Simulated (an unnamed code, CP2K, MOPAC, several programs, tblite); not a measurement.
Energy against volume for ZnSnAs2 (started from an entry of an open crystallographic database), at fixed shape and fractional coordinates, computed by several methods (PBE and r2SCAN, where shown, with plane waves in the unnamed code); the cell shown is that of r2SCAN. With free coordinates or axes held, a curve is too stiff, and on another method's shape its minimum isn't the method's own volume. The symmetry is I-42d (No. 122, tetragonal); conventional cell a = 5.864 Å, c = 11.769 Å, 25.29 Å³ an atom. Zn has 4 As at 2.47 Å; Sn has 4 As at 2.62 Å; As has 2 Zn at 2.47 Å and 2 Sn at 2.62 Å. (Simulation; spin polarisation is off.) Energies count from each curve's lowest point; fits are third-order Birch-Murnaghan.

```cif
data_structure
_symmetry_space_group_name_H-M 'I-42d'
_symmetry_Int_Tables_number 122
_cell_length_a 5.8641
_cell_length_b 5.8641
_cell_length_c 11.7689
_cell_angle_alpha 90.000
_cell_angle_beta 90.000
_cell_angle_gamma 90.000
_cell_volume 404.71
loop_
_atom_site_label
_atom_site_type_symbol
_atom_site_symmetry_multiplicity
_atom_site_Wyckoff_symbol
_atom_site_fract_x
_atom_site_fract_y
_atom_site_fract_z
_atom_site_occupancy
Zn1 Zn 4 a 0.00000 0.00000 0.00000 1
Sn1 Sn 4 b 0.50000 0.50000 0.00000 1
As1 As 8 d 0.22677 0.25000 0.12500 1
```

light PBE (260 eV, its own mesh), on the shape of the cell shown:
```csv
V (Å³/atom),E (meV/atom)
23.271,102.15
24.282,39.20
25.294,15.21
26.306,8.71
27.318,0.00
28.329,32.69
```
The points scatter about a smooth fit, as a low cutoff and a light mesh can make them, so no fit is quoted.

**Question.** r2SCAN, on the shape of its own relaxed cell, gives

| V (Å³/atom) | E (meV/atom) |
| --- | --- |
| 23.777 | 20.12 |
| 24.535 | 4.71 |
| 25.294 | 0.00 |
| 26.053 | 4.32 |
| 26.812 | 16.26 |

What equilibrium volume and bulk modulus follow?

**Answer.** V₀ = 25.29 Å³ an atom and B₀ = 63 GPa.

PBE/DZVP (CP2K), on the shape of the cell shown:

| V (Å³/atom) | E (meV/atom) |
| --- | --- |
| 22.259 | 169.23 |
| 23.777 | 64.51 |
| 25.294 | 13.52 |
| 26.812 | 0.00 |
| 28.329 | 15.66 |

V₀ = 26.67 Å³ an atom and B₀ = 54 GPa.

PM7 (MOPAC), on the shape of the cell shown, as a cluster of 64 atoms at the zone centre:
```tsv
V (Å³/atom)	E (meV/atom)
22.259	849.32
23.777	473.43
25.294	228.17
26.812	78.06
28.329	0.00
```
The lowest point is an end point, so the minimum isn't bracketed.

GFN1-xTB (tblite), on the shape of the cell shown, as a cluster of 64 atoms at the zone centre:
```
V (Å³/atom)  E (meV/atom)
     22.259         98.72
     23.777         33.98
     25.294          0.00
     26.812          0.05
     28.329         25.16
```
The points scatter about a smooth fit, so no fit is quoted.

Wall times, where recorded: PBE single point in the unnamed code (6 runs, 8 atoms), 1.2 to 3.5 s each on 2 threads; r2SCAN single point in the unnamed code (5 runs, 8 atoms), 41 to 50 s each on 2 threads. They ran on Arm Neoverse V1. Each time covers all that its run computed. The hosts were shared, so the times are rough. The unnamed code was a development build.
